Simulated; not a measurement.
GaP: from supercell energies to defect levels (C on the P site)

The calculation used DFT PBE, scalar-relativistic, plane waves, PAW. Settings: 420 eV cutoff, 2×2×2 k-mesh, Gaussian smearing of 0.01 eV, collinear spin in charge 0 alone.

Host crystal, relaxed:

```cif
data_structure
_symmetry_space_group_name_H-M 'P 1'
_symmetry_Int_Tables_number 1
_cell_length_a 3.8927
_cell_length_b 3.8927
_cell_length_c 3.8927
_cell_angle_alpha 60.000
_cell_angle_beta 60.000
_cell_angle_gamma 60.000
_cell_volume 41.71
loop_
_atom_site_label
_atom_site_type_symbol
_atom_site_fract_x
_atom_site_fract_y
_atom_site_fract_z
_atom_site_occupancy
Ga1 Ga 0.00000 0.00000 0.00000 1
P1 P 0.75000 0.75000 0.75000 1
```

The C on the P site was set at (0.750, 0.750, 0.750) of the host cell, in a supercell of 16 sites (334 Å³), relaxed at fixed cell in each charge q, from a start with the atoms near it displaced at random. The host's Kohn–Sham gap is 1.58 eV and its static dielectric constant 12.9 (mean). For each charge: the supercell's free energy over the neutral one with q electrons exchanged at the valence band top, F(q) − F(0) + qE_v; the image-charge term; and the term that aligns the potential far from the defect with the host's.

```
 q F(q) − F(0) + qE_v (eV) image charge (eV) alignment (eV)
 0                    0.000              0.000           0.000
-1                   -0.345              0.233           0.217
```

**Question.** Add the terms and find the levels between neighbouring charges, ε(q/q′) = [A(q′) − A(q)]/(q − q′), with and without the two corrections.

**Answer.** A(q): 0.000 eV for 0, 0.106 eV for -1.
| level | corrected (eV over E_v) | uncorrected (eV) |
| --- | --- | --- |
| (0/-1) | 0.11 | -0.35 |

As a check, a point charge in a simple cubic cell of this volume has q²αe²/(2εL) = 0.229 q² eV (e² = 14.40 eV Å, α = 2.837, L = 6.94 Å); the shape of the real cell can change it somewhat. The term grows as q², so it pushes donor levels down and acceptor levels up. The program doubts the alignment for q = -1, so levels beside it are uncertain by about that term.

**Question.** Which of these charges is lowest with the Fermi level at the valence band top, at mid-gap and at the conduction band bottom?

**Answer.** The line A(q) + qE_F that lies lowest gives the charge: 0 at E_F = 0.00 eV, -1 at E_F = 0.79 eV, -1 at E_F = 1.58 eV. In charge 0 the cell has partly filled levels, from a carrier spread over the host's bands, a defect level that the small cell broadens into a band, or a degenerate defect level, so the levels beside it are doubtful. Without the alignment that the program doubts, the level (0/-1) would lie at -0.11 eV, outside the gap, so these runs don't decide whether the defect changes charge there. Charges beyond those computed could lie lower near the band edges.

**Question.** The neutral defect forms at 3.19 eV with atoms taken from and returned to the elements. What are the formation energies at those three Fermi levels, and what share of sites would hold the defect at 1200 K with E_F at mid-gap, if the host still stood at that temperature?

**Answer.** E_f = E_f(0) + A(q) + qE_F = 3.19, 2.50, 1.71 eV. In the dilute limit the share is exp(−E_f/k_BT) = exp(−2.501/0.1034) = 3.1×10⁻¹¹, leaving out degeneracy and vibrational entropy. Both elements stand at their elemental potentials, a limit that the host or competing compounds often put out of reach. The small cell and the narrow Kohn–Sham gap leave errors of tenths of an eV or more, which change the share by orders of magnitude.

Cost: 3 runs of about 8.4 core-minutes in all, on Intel Xeon Processor @ 2.70GHz (shared hosts).